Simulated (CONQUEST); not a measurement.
The system is Ge.

```
CELL_PARAMETERS angstrom
4.00068 0.00000 0.00000
0.00000 4.00068 0.00000
0.00000 0.00000 5.65782
ATOMIC_POSITIONS crystal
Ge 0.00000 0.50000 0.25000
Ge 0.50000 0.00000 0.75000
Ge 0.00000 0.00000 0.50000
Ge 0.50000 0.50000 0.00000
```

| Item | Value |
| --- | --- |
| Program | CONQUEST 1.3 |
| Task | single point |
| Functional | PBE |
| Potentials or basis | PseudoDojo NC PBE, DZ, grid cutoff 120 Ha |
| k mesh | 7 × 7 × 5 |
| Occupations | fermi-dirac, width 0.05 eV |
| Spin | no spin polarisation |

On this cell: pressure 4.4 GPa; largest force zero by symmetry; band gap on the k mesh none (metal or under the smearing width).

The same run follows on a disturbed copy (atoms moved at random, drawn with an rms of 0.05 Å):

```
Ge
1.0
     4.00068    0.00000    0.00000
     0.00000    4.00068    0.00000
     0.00000    0.00000    5.65782
Ge
4
Direct
  0.00045 0.51385 0.24711
  0.50045 0.01385 0.74711
  0.00157 0.00202 0.49142
  0.50157 0.50203 0.99142
```

Q: What changes?

A: The energy (extrapolated to zero smearing) moves by +9.7 meV/atom; pressure 4.4 GPa; largest force 0.714 eV/Å; band gap on the k mesh none (metal or under the smearing width).

Forces on the atoms (eV/Å):
```
Ge   0.047 -0.592 -0.395
Ge   0.047 -0.592 -0.395
Ge  -0.039  0.587  0.393
Ge  -0.039  0.587  0.393
```

Caveats: the atomic basis is small; the basis of atomic orbitals isn't converged, which shifts pressures, moduli and gaps; the box holds several primitive cells, so bands are folded and the points are those of the box's own zone (some runs); the run breaks the cell's symmetry a little (some runs).

Time and hardware: two timed runs behind this (PBE single point) took 20 s of wall time each, on one thread of Intel Xeon 6975P-C (Granite Rapids). Launch command: `Conquest`. The hosts were shared, so the times are rough.
